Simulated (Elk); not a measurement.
# CsAu under changes of volume

One of the cells (38.600 Å³/atom); the others are scaled copies at fixed shape and fractional positions:

```
Au Cs
1.0
     4.25800    0.00000    0.00000
     0.00000    4.25800    0.00000
     0.00000    0.00000    4.25800
Au Cs
1 1
Cartesian
  0.0000 0.0000 0.0000
  2.1290 2.1290 2.1290
```

- Program: Elk 11.2.3 (patched build)
- Functional: PBEsol
- Potentials or basis: APW+lo converged
- rgkmax: 10
- k mesh: 6 × 6 × 6
- Occupations: fermi-dirac, width 0.05 eV
- Spin: no spin polarisation

| volume (Å³/atom) | energy over the lowest point (meV/atom) | gap on the mesh (eV) |
| --- | --- | --- |
| 36.284 | 0.00 | 0.81 |
| 37.056 | ? | ? |
| 37.828 | 3.53 | 0.87 |
| 38.600 | 7.11 | 0.90 |
| 39.372 | 11.65 | 0.93 |
| 40.144 | 17.12 | 0.96 |
| 40.916 | 23.32 | 0.99 |

**Question.** What does the run at 37.056 Å³/atom give?

**Answer.** Energy over the lowest point 1.11 meV/atom; gap on the mesh 0.84 eV.

Worked out: A Birch-Murnaghan fit of order 3 (a polynomial in V^(-2/3)) to the other rows has its minimum at 36.08 Å³/atom, just outside them, with B0 = V·E''(V) = 14.9 GPa and B' = 5.1. It gives 1.11 meV/atom at 37.056 Å³/atom, against the run's 1.11. A straight line through the other rows of the gap, of slope 1.5 eV per unit of ln V, gives 0.84 eV, against the run's 0.84.

Energies are extrapolated to zero smearing.

Caveats: spin-orbit coupling is left out, which moves the levels of the heavy elements.

A mesh can miss the band edges.

Cost: 7 timed runs behind this (PBEsol equation of state; inputs of 2 atoms) took 42 to 47 s of wall time each (median 44 s), on 2 threads of Arm Neoverse V1. Launch command: `OMP_NUM_THREADS=2 elk`. The hosts were shared with other jobs, which can slow a run.
